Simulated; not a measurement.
The system is SiOs.

```
CELL_PARAMETERS angstrom
2.93779 0.00000 0.00000
0.00000 2.93779 0.00000
0.00000 0.00000 2.93779
ATOMIC_POSITIONS crystal
Os 0.00000 0.00000 0.00000
Si 0.50000 0.50000 0.50000
```

The cell comes from a database or a generator and needn't be the stable form of this composition.

| Item | Value |
| --- | --- |
| Program | unnamed code |
| Task | relaxation of cell and atoms |
| Functional | PBE |
| Potentials or basis | built-in PAW |
| Cutoff | 420 eV (not typed: the program's choice for these potentials) |
| k mesh | 9 × 9 × 9 |
| Occupations | fermi-dirac, width 0.05 eV |
| Spin | no spin polarisation |

At the start: volume 12.68 Å³/atom.

Q: How do energy, volume and symmetry change on relaxing?

A: It ends after 5 steps and the volume is 12.95 Å³/atom (+2.1 %); space group Pm-3m (No. 221, to 0.05 Å).

Step by step:
| step | energy change (eV) | largest force (eV/Å) | volume (Å³) |
| --- | --- | --- | --- |
| 1 | 0.0000 | 0.0000 | 25.35 |
| 2 | -0.0084 | 0.0000 | 26.12 |
| 3 | -0.0102 | 0.0000 | 25.90 |
| 4 | -0.0102 | 0.0000 | 25.89 |
| 5 | -0.0105 | 0.0000 | 25.89 |

Final structure:
```
CELL_PARAMETERS angstrom
2.95842 0.00000 0.00000
0.00000 2.95842 0.00000
0.00000 0.00000 2.95842
ATOMIC_POSITIONS crystal
Os 0.00000 0.00000 0.00000
Si 0.50000 0.50000 0.50000
```

Caveat: the plane-wave basis is chosen anew once the cell has moved, so the energies of steps on either side of that aren't comparable.

Time and hardware: the PBE cell relaxation behind this (2 atoms in its input) took 2.2 s of wall time on 2 threads of Arm Neoverse V2, with a peak memory of 0.28 GiB. Command: `dft run input.yaml --threads 2 --pin off --max-ram 5632MiB --backend cpu --events-out ev --progress --plain --runs-dir out`. The host was shared with other jobs. The program was a development build.
